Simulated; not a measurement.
# SrCa: strain energy, fitted

SrCa, R-3m, a = 4.095 Å, c = 19.944 Å. The structure is a Materials Project entry; whether it is the stable form wasn't checked. The program: PBE, PAW, 420 eV, Γ-centred 12×12×2 mesh on 6 atoms, Gaussian smearing 0.10 eV; no spin polarisation. Series: biaxial strain in the a-b plane, c and atoms relaxed; x is the strain in per cent. y is the free energy over the unstrained cell, V0 = 48.275 Å³/atom.

```tsv
x (%)	y (meV/atom)
-4.0	?
-2.0	3.26
0.0	0.00
2.0	3.34
4.0	13.14
```

Question: Fit y = c2 x² + c3 x³ to the other rows, turn c2 into a modulus, and predict the missing energy.

Answer: Least squares on the rows shown. y = 0.82037 x² + 0.00036585 x³. In eV per unit strain² c2 is 8.204; M is the biaxial modulus (E = M V0 ε²): 8.204 × 160.2 / (48.275) = 27 GPa. At x = -4.0 the fit asked for gives 13.10 meV/atom. The run gave 15.39 meV/atom, so the fit is 2.29 meV/atom too low, 15 % of the span of the series, against an rms of 0.03 meV/atom on the fitted rows. The row lies outside the fitted range. With a term in x⁴ added, a fit to the same known rows (none to spare) predicts 12.50 meV/atom, further off still.

Wall times with 6 atoms in the input, where recorded: PBE single point, 23 s; PBE cell relaxation (4 runs), 73 s to 2 min each. They ran on one thread (processor not recorded). This isn't a like-for-like benchmark. The program was a development build.
